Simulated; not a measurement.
**Fe (Iron): a single-point run**

The task is a single-point run on Fe (Iron). The structure is shown as the input types it.

Computed with an electronic-structure code (DFT, PBEsol, all-electron LAPW, scalar-relativistic, unless a step's input says otherwise).

### 1 The structure to begin with

Symmetry: P6_3/mmc, No. 194, hexagonal system. Conventional cell: a = 2.307 Å, b = 2.307 Å, c = 3.733 Å, α = 90.00°, β = 90.00°, γ = 120.00°. Around Fe (site symmetry -6m2) lie 12 Fe at 2.29 to 2.31 Å.

Coordinates:

```
Fe
1.0
     2.30721    0.00000    0.00000
    -1.15361    1.99810    0.00000
     0.00000    0.00000    3.73263
Fe
2
Cartesian
  0.0000 1.3321 0.9332
  1.1536 0.6660 2.7995
```

### 2 The run

The input, input.yaml:

```yaml
crystal:
  lattice:
    - [2.3072126526, 0.0, 0.0]
    - [-1.1536063263, 1.9981047691, 0.0]
    - [0.0, 0.0, 3.7326316328]
  atoms:
    - { symbol: Fe, position: [0.3333333333, 0.6666666667, 0.25], spin: 3.0 }
    - { symbol: Fe, position: [0.6666666667, 0.3333333333, 0.75], spin: 3.0 }
magnetization:
  spin_polarized: true
  initial_magnetization: 15
kpoints:
  mp_grid: { grid: [14, 14, 8] }
scf:
  occupations: { method: fermi_dirac, width: 0.1 }
  lower_state_search: "off"
  max_iter: 75
hamiltonian:
  xc: pbesol
  pseudopotentials: { kind: all_electron, lapw: { basis_error: 0.001 } }
output:
  forces: true
  stress: true
  eigenvalues: false
  populations: true
```

Run with:

```bash
> dft run input.yaml --threads 1 --pin off --max-ram 3072MiB --backend cpu --events-out ev --progress --plain --runs-dir out
```

Standard output:

```text
Error: inconsistent input (crystal.atoms[].spin, magnetization.initial_magnetization): Σ_i spin_i = 6.000000 μB but magnetization.initial_magnetization = 15.000000 μB (|Δ| = 9.00e0 > 1e-4); adjust per-atom `spin:`, `per_species`, or `initial_magnetization` to agree
```

It took 0.03 s on 1 thread of Arm Neoverse V1, shared host; peak memory 0.034 GiB.

### 3 What went wrong

The program refused the input before any cycle. It says: «inconsistent input (crystal.atoms[].spin, magnetization.initial_magnetization): Σ_i spin_i = 6.000000 μB but magnetization.initial_magnetization = 15.000000 μB (|Δ| = 9.00e0 > 1e-4); adjust per-atom `spin:`, `per_species` ...»

In the input, magnetization.initial_magnetization is 15. Each setting is valid alone, but not together.

The cure: delete magnetization.initial_magnetization (the default then holds).

### 4 The mended run

Besides the cure, the input differs in scf.max_iter.

Changes to input.yaml since step 2:

```diff
@@ -10,3 +10,2 @@
   spin_polarized: true
-  initial_magnetization: 15
 kpoints:
@@ -16,3 +15,2 @@
   lower_state_search: "off"
-  max_iter: 75
 hamiltonian:
```

Run with:

```bash
> dft run input.yaml --threads 1 --pin off --max-ram 3072MiB --backend cpu --events-out ev --progress --plain --runs-dir out
```

From the output:

```text
[...]
Basis set: ecut = 368.95240981164113 eV, 287 PW (Γ), exchange–correlation at level 2
[...]
Magnetic group: BNS 194.263 (UNI 1493), of the structure as read, at distance tolerance 2.6e-5 Å
k-points: 120 of 1568
[...]
SCF iter   1: F=—  HF=-69203.273123 eV  |F-HF|=—  |Δ(HF+E_count)|=         —  Δρ=9.20e-2 (↑9.20e-2 ↓8.40e-2)  dr2=5.60e-2  dr2_m=1.19e0  M=3.183 μB ∫|m|=3.220 μB  β_m=0.30  ethr=1.73e-4  ⟨swp⟩=3.0  Hψ=40898  notcnv=0
preconditioner: auto → none  [metal: Δε(μ)=0.005 eV  Ē_g=11.378 eV  σ=0.100 eV  W_gap=0.01  n_scr=2 (ndim 8)  ℏωp=35.8 eV  f_vac=0.000  D(μ)=3.86/eV (n_scr^D=72)  sad-step TF]
SCF iter   2: F=—  HF=-69203.353864 eV  |F-HF|=—  |Δ(HF+E_count)|=   8.07e-2  Δρ=6.90e-2 (↑6.90e-2 ↓6.76e-2)  dr2=1.31e-2  dr2_m=7.30e-1  M=2.956 μB ∫|m|=3.002 μB  β_m=0.30  ethr=1.73e-4  ⟨swp⟩=2.7  Hψ=17061  notcnv=0
[...]
SCF iter  18: F=-69204.646425 eV  HF=-69204.646425 eV  |F-HF|=2.76e-10  |Δ(HF+E_count)|=   7.39e-9  Δρ=4.00e-7 (↑3.07e-7 ↓4.00e-7)  dr2=2.03e-12  dr2_m=1.92e-11  M=-0.000 μB ∫|m|=0.000 μB  β_m=0.93  ethr=1.01e-12 (applied; sched 1.00e-12)  ⟨swp⟩=3.0  Hψ=16728 
SCF iter  19: F=-69204.646425 eV  HF=-69204.646425 eV  |F-HF|=8.73e-11  |Δ(HF+E_count)|=  5.24e-10  Δρ=3.22e-8 (↑3.22e-8 ↓3.09e-8)  dr2=1.70e-14  dr2_m=1.51e-13  M=0.000 μB ∫|m|=0.000 μB  ethr=1.00e-12  ⟨swp⟩=2.0  Hψ=15186  notcnv=0
[...]
SCF converged after 19 iterations
Magnetization: 0.0000 μB (16.0000 up, 16.0000 down)
[...]
Free energy (F): -69204.646425 eV
[...]
E sigma→0 (E₀):  -69204.611847 eV
[...]
Fermi energy:    25.715421 eV
[...]
  P = ⅓ Tr σ = 57.6937 GPa (576.937 kbar)
[...]
```

Run time: 88 s. Hardware: 1 thread of Arm Neoverse V1, shared host; peak memory 0.62 GiB.

### 5 What came out

```
       quantity                             value
      first try                           refused
          cause  settings that exclude each other
     second try          converged, 19 SCF cycles
   total energy                    -69204.6464 eV
       pressure                         57.69 GPa
gap on the mesh         none (metal on this mesh)
  largest force                        0.000 eV/Å
```

In words: With the input mended the run converges in 19 SCF cycles. The structure is not at rest: the sound run finds 58 GPa, so these are no properties of the relaxed crystal. 
